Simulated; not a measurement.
# In2Au (P1): convergence with scf convergence dr2 threshold

Aim: find how far scf convergence dr2 threshold must go before the results for In2Au settle, at PBE. This setting moves, with any that are tied to it; all else stays.

Everything below comes from runs of the program. Logs are shortened: lines on timing, memory, paths and dates and some standing lists are left out, and cuts for length are marked.

## Step 1: The cell of the first run

The typed cell holds 3 atoms: a = 4.598 Å, b = 4.598 Å, c = 4.598 Å, α = 60.00°, β = 60.00°, γ = 60.00°.

The cell isn't the ideal one: atoms moved at random, drawn with an rms of 0.05 Å.

## Step 2: With scf convergence dr2 threshold 0.01

Contents of input.yaml:

```yaml
crystal:
  lattice:
    - [0.0, 3.251, 3.251]
    - [3.251, 0.0, 3.251]
    - [3.251, 3.251, 0.0]
  atoms:
    - { symbol: Au, position: [0.003891, 0.000907, 0.005231] }
    - { symbol: In, position: [0.745864, 0.766923, 0.742808] }
    - { symbol: In, position: [0.247291, 0.249602, 0.238435] }
hamiltonian:
  xc: pbe
  pseudopotentials: { kind: paw }
kpoints:
  mp_grid: { grid: [5, 5, 5] }
scf:
  occupations: { method: cold, width: 0.05 }
  convergence: { dr2_threshold: 0.01 }
output:
  forces: true
  stress: true
  eigenvalues: true
```

Potentials or basis: built-in PAW.

Launch:

```sh
dft run input.yaml --threads 2 --pin off --max-ram 5632MiB --backend cpu --events-out ev --progress --plain --runs-dir out
```

Output:

```text
Warning: scf.convergence.dr2_threshold = 1e-2 eV is looser than this run's default, which is 1e-7 eV or tighter. The error in the forces grows as the threshold's square root, so leave the key out unless less accurate forces are enough
Warning: output.stress: scf.convergence.dr2_threshold = 1e-2 eV is looser than the 3e-10 eV advised for a printed stress (1e-10 eV for each atom of the cell: 3). What an SCF threshold leaves in a stress goes as its square root, and in the free energy as the threshold itself, and one threshold admits the most on a small cell: of the crystals measured, under no hybrid functional and no lock of the moments, on runs that ended without the residual-converged pass, on stresses that held no estimate of that error, the worst erred by over 100 MPa in a component at 1e-7 eV an atom and by under 5 at 1e-10. Set scf.convergence.dr2_threshold to 3e-10 eV or tighter. The threshold is an SCF's pass mark: one that does not reach it within its budget of iterations ends unconverged, or closes short of it on a stop that the run arms, and scf.convergence.dr2_threshold's page says what that costs each kind of run
Warning: RAYON_NUM_THREADS=2 ignored (pool sized by the plan → 2); use --threads N
Engine: dft, aarch64-unknown-linux-gnu
Pseudopotentials: kind: paw
Pseudopotential: Au, paw, valence charge 19, recommended cutoff 420 eV (normal), Au.paw
Pseudopotential: In, paw, valence charge 13, recommended cutoff 420 eV (normal), In.paw
Functional definition: PBE
  parameter kappa = 0.804
  parameter beta = 0.06672455060314922
  exchange = pbe_x(kappa = kappa, mu = beta*pi^2/3)
  correlation = pbe_c(beta = beta)
Crystal: 3 atoms, lattice volume = 68.720 Å³
Basis set: ecut = 420 eV, 1363 PW (Γ), exchange–correlation on 64×64×64 points (8 copies of the dense FFT grid, shifted against one another)
Bands: 27, of which v1, the nominal top of the filled ones, is band 23 counted from 1 (22 counted from 0)
Symmetry: 1 space group operations
Space group: P1 (ITA 1), of the structure as read, at distance tolerance 4.1e-5 Å
k-points: 63 of 125 (time reversal used)
Non-local potential: Au, projectors of the file, l = 0: 3, l = 1: 2, l = 2: 2, l = 3: 1
Non-local potential: In, projectors of the file, l = 0: 2, l = 1: 2, l = 2: 2, l = 3: 2
PAW form: soft (Blöchl's): semilocal exchange-correlation on the pseudo side does not see the compensation charge
PAW one-centre angular grid: Au, 590 points (default); XC on 64 Gauss nodes
PAW one-centre angular grid: In, 590 points (default); XC on 64 Gauss nodes
Initial density: superposition of atomic densities (neutral atoms: chi_scale 0, normalization atom), corrected by the library's trained network
Initial wavefunctions: pseudopotential atomic-orbital guess
Functional: x = pbe(κ = 0.804, μ = 0.2195149727645171), c = pbe(β = 0.06672455060314922)
SCF iter   1: F=—  HF=-24345.599270 eV  |F-HF|=—  |Δ(HF+E_count)|=         —  Δρ=2.00e-3  dr2=2.25e-3  ethr=1.77e-3  ⟨swp⟩=6.3  Hψ=7078  notcnv=0
preconditioner: auto → LDOS  [metal: Δε(μ)=0.044 eV  Ē_g=13.975 eV  σ=0.050 eV  W_gap=0.38  n_scr=14 (ndim 8)  ℏωp=27.2 eV  f_vac=0.044  D(μ)=3.43/eV (n_scr^D=26)  β→1.0]
SCF iter   2: F=-24345.598852 eV  HF=-24345.600012 eV  |F-HF|=1.16e-3  |Δ(HF+E_count)|=   7.42e-4  S|Δr|=    0.00e0  Δρ=1.34e-3  dr2=1.29e-3  ethr=5.00e-6  ⟨swp⟩=7.7  Hψ=8822  notcnv=0
SCF 1 converged in 2 iterations: F = -24345.598852 eV  dr2 = 1.29e-3
SCF converged after 2 iterations
Stability not checked: this state was not tested for a lower state beside it, because cold or Methfessel-Paxton smearing, or corrected tetrahedra, fill the levels in a way that the test cannot read (fill_not_monotonic; see scf.lower_state_search)
Free energy (F): -24345.598852 eV
Harris-Foulkes:  -24345.600012 eV  (|F-HF|=1.16e-3)
Internal energy: -24345.598613 eV  (E = F + TS)
E sigma→0 (E₀):  -24345.598772 eV
Entropy (-TS):   -0.000239 eV (-0.080 meV/atom)
Fermi energy:    13.029168 eV
--- Per-component energies (eV) ---
  E_band       = -347.552591
  E_kinetic    = 1091.978244
  E_local      = -4665.556809  (includes V_loc(G=0)·N_el)
  E_nonlocal   = 804.314568
  E_hartree    = 1930.235242
  E_xc         = -661.091119
  E_vxc        = -477.149049  (∫ρ·V_xc dr)
  E_paw        = -18013.772369  (= ΣΔE_a)
  E_vpaw       = -964.506216  (= ΣTr[D̂ρ^β])
  E_aug_tail   = 0.001474  (compensation charges beyond the density's cutoff)
  E_ewald      = -4831.707844
  E_smearing   = -0.000239  (= −TS)
  E_closure    = -0.000000  (closes the sum)
  Σ components = -24345.598852   (vs F -24345.598852, Δ=0.00e0)
--- Forces (eV/Å), atoms counted from 1 ---
  atom   1  Au    -0.21179378    -0.50307590    -0.06958648
  atom   2  In    -0.10778360     0.21155433    -0.15450859
  atom   3  In     0.32401837     0.29956044     0.22687730
  max |Σ_I F_I| component: 8.04e-3 eV/Å
--- Stress (GPa, compression-positive) ---
        6.501479       0.717677       0.043891
        0.717688       6.333973       0.893509
        0.043891       0.893495       6.478244
  P = ⅓ Tr σ = 6.4379 GPa (64.379 kbar)
--- Band table (eV; the first three rows and the last of 63) ---
  k-point 0: bands = ["-93.3991", "-44.8495", "-44.8266", "-44.8115", "-1.9067", "-1.9023", "-1.7525", "-1.7499", "-1.7487", "-1.4724", "-1.4715", "-1.4678", "-1.2679", "-1.2669", "2.9780", "7.3095", "7.3570", "7.3908", "8.2116", "8.2140", "13.3542", "16.0554", "16.0680", "16.1301", "16.6310", "16.8183", "16.9269"]
  k-point 1: bands = ["-93.3991", "-44.8495", "-44.8266", "-44.8115", "-1.8489", "-1.8445", "-1.7463", "-1.7226", "-1.7211", "-1.4966", "-1.4942", "-1.4849", "-1.3327", "-1.3299", "3.4501", "7.0753", "7.4443", "7.4872", "8.1702", "8.1796", "11.8420", "14.3765", "14.8505", "15.0283", "16.8460", "17.1500", "17.2769"]
  k-point 2: bands = ["-93.3991", "-44.8496", "-44.8267", "-44.8116", "-1.7092", "-1.6977", "-1.6850", "-1.6507", "-1.6456", "-1.5690", "-1.5610", "-1.5535", "-1.4949", "-1.4821", "4.6417", "6.6678", "7.5941", "7.6063", "8.1734", "8.2112", "8.9169", "13.8566", "14.1708", "14.7060", "15.9764", "16.5715", "16.8879"]
  k-point 62: bands = ["-93.3991", "-44.8496", "-44.8267", "-44.8116", "-1.7304", "-1.7037", "-1.6821", "-1.6580", "-1.6346", "-1.5722", "-1.5666", "-1.5369", "-1.5018", "-1.4714", "5.4431", "6.5781", "7.6389", "7.7682", "8.1194", "8.1532", "8.5902", "10.8928", "13.0806", "14.8439", "17.2043", "17.8601", "19.3104"]
```

It took 4.7 s on 2 threads of Arm Neoverse V2, shared host; peak memory 0.42 GiB.

What came out:

```
Free energy            : -24345.5989 eV
Pressure               : 6.4 GPa
Largest force          : 0.550 eV/Å
Band gap on the k mesh : none (metal or under the smearing width)
```

## Step 3: With scf convergence dr2 threshold 0.001

Changes to input.yaml since step 2:

```diff
@@ -16,3 +16,3 @@
   occupations: { method: cold, width: 0.05 }
-  convergence: { dr2_threshold: 0.01 }
+  convergence: { dr2_threshold: 0.001 }
 output:
```

Potentials or basis: built-in PAW.

Launch:

```sh
dft run input.yaml --threads 2 --pin off --max-ram 5632MiB --backend cpu --events-out ev --progress --plain --runs-dir out
```

It took 5.1 s on 2 threads of Arm Neoverse V2, shared host; peak memory 0.42 GiB.

Results:

```yaml
Free_energy: -24345.5996 eV
Pressure: 6.5 GPa
Largest_force: 0.557 eV/Å
Band_gap_on_the_k_mesh: none (metal or under the smearing width)
```

## Step 4: With scf convergence dr2 threshold 0.0001

Changes to input.yaml since step 3:

```diff
@@ -16,3 +16,3 @@
   occupations: { method: cold, width: 0.05 }
-  convergence: { dr2_threshold: 0.001 }
+  convergence: { dr2_threshold: 0.0001 }
 output:
```

Launch:

```sh
dft run input.yaml --threads 2 --pin off --max-ram 5632MiB --backend cpu --events-out ev --progress --plain --runs-dir out
```

Wall time 5.3 s (2 threads of Arm Neoverse V2, shared host); peak memory 0.42 GiB.

What came out:

```yaml
Free_energy: -24345.5996 eV
Pressure: 6.5 GPa
Largest_force: 0.554 eV/Å
Band_gap_on_the_k_mesh: none (metal or under the smearing width)
```

## Step 5: With scf convergence dr2 threshold 1e-05

Changes to input.yaml since step 4:

```diff
@@ -16,3 +16,3 @@
   occupations: { method: cold, width: 0.05 }
-  convergence: { dr2_threshold: 0.0001 }
+  convergence: { dr2_threshold: 1.0e-05 }
 output:
```

Launch:

```sh
dft run input.yaml --threads 2 --pin off --max-ram 5632MiB --backend cpu --events-out ev --progress --plain --runs-dir out
```

Run time: 5.6 s. Hardware: 2 threads of Arm Neoverse V2, shared host; peak memory 0.42 GiB.

What came out:

- Free energy: -24345.5997 eV
- Pressure: 6.5 GPa
- Largest force: 0.555 eV/Å
- Band gap on the k mesh: none (metal or under the smearing width)

## Step 6: With scf convergence dr2 threshold 1e-06

Changes to input.yaml since step 5:

```diff
@@ -16,3 +16,3 @@
   occupations: { method: cold, width: 0.05 }
-  convergence: { dr2_threshold: 1.0e-05 }
+  convergence: { dr2_threshold: 1.0e-06 }
 output:
```

Potentials or basis: built-in PAW.

Launch:

```sh
dft run input.yaml --threads 2 --pin off --max-ram 5632MiB --backend cpu --events-out ev --progress --plain --runs-dir out
```

Run time: 5.8 s. Hardware: 2 threads of Arm Neoverse V2, shared host; peak memory 0.42 GiB.

Results (log left out):

```
Free energy            : -24345.5997 eV
Pressure               : 6.5 GPa
Largest force          : 0.554 eV/Å
Band gap on the k mesh : none (metal or under the smearing width)
```

## Step 7: With scf convergence dr2 threshold 1e-07

Changes to input.yaml since step 6:

```diff
@@ -16,3 +16,3 @@
   occupations: { method: cold, width: 0.05 }
-  convergence: { dr2_threshold: 1.0e-06 }
+  convergence: { dr2_threshold: 1.0e-07 }
 output:
```

Launch:

```sh
dft run input.yaml --threads 2 --pin off --max-ram 5632MiB --backend cpu --events-out ev --progress --plain --runs-dir out
```

Wall time 5.6 s (2 threads of Arm Neoverse V2, shared host); peak memory 0.42 GiB.

Results (log left out):

* Free energy: -24345.5997 eV
* Pressure: 6.5 GPa
* Largest force: 0.554 eV/Å
* Band gap on the k mesh: none (metal or under the smearing width)

## Step 8: With scf convergence dr2 threshold 1e-09

Changes to input.yaml since step 7:

```diff
@@ -16,3 +16,3 @@
   occupations: { method: cold, width: 0.05 }
-  convergence: { dr2_threshold: 1.0e-07 }
+  convergence: { dr2_threshold: 1.0e-09 }
 output:
```

Launch:

```sh
dft run input.yaml --threads 2 --pin off --max-ram 5632MiB --backend cpu --events-out ev --progress --plain --runs-dir out
```

Wall time 6.2 s (2 threads of Arm Neoverse V2, shared host); peak memory 0.42 GiB.

Results (log left out):

- Free energy: -24345.5997 eV
- Pressure: 6.5 GPa
- Largest force: 0.554 eV/Å
- Band gap on the k mesh: none (metal or under the smearing width)

## Step 9: With scf convergence dr2 threshold 1e-11

Changes to input.yaml since step 8:

```diff
@@ -16,3 +16,3 @@
   occupations: { method: cold, width: 0.05 }
-  convergence: { dr2_threshold: 1.0e-09 }
+  convergence: { dr2_threshold: 1.0e-11 }
 output:
```

Potentials or basis: built-in PAW.

Launch:

```sh
dft run input.yaml --threads 2 --pin off --max-ram 5632MiB --backend cpu --events-out ev --progress --plain --runs-dir out
```

Wall time 7.5 s (2 threads of Arm Neoverse V2, shared host); peak memory 0.42 GiB.

The run converged. Its results:

```
Free energy            : -24345.5997 eV
Pressure               : 6.5 GPa
Largest force          : 0.554 eV/Å
Band gap on the k mesh : none (metal or under the smearing width)
```

## Step 10: Result

| scf convergence dr2 threshold | energy less the tightest run, at zero smearing (meV/atom) | pressure (GPa) | largest force (eV/Å) | SCF cycles | CPU time (s) | peak memory (GiB) |
| --- | --- | --- | --- | --- | --- | --- |
| 0.01 | 0.28 | 6.44 | 0.550 | 2 | 9.2 | 0.42 |
| 0.001 | 0.01 | 6.49 | 0.557 | 3 | 10 | 0.42 |
| 0.0001 | 0.00 | 6.48 | 0.554 | 4 | 10 | 0.42 |
| 1e-05 | 0.00 | 6.48 | 0.555 | 5 | 11 | 0.42 |
| 1e-06 | 0.00 | 6.48 | 0.554 | 6 | 12 | 0.42 |
| 1e-07 | 0.00 | 6.48 | 0.554 | 6 | 11 | 0.42 |
| 1e-09 | 0.00 | 6.48 | 0.554 | 8 | 12 | 0.42 |
| 1e-11 | 0.00 | 6.48 | 0.554 | 10 | 15 | 0.42 |

Against the tightest run, the energy stays within 1 meV/atom from 0.01 on; the pressure stays within 0.1 GPa from 0.01 on; the largest force stays within 0.005 eV/Å from 0.01 on. The tightest run that finished is the yardstick and may itself not be fully converged.
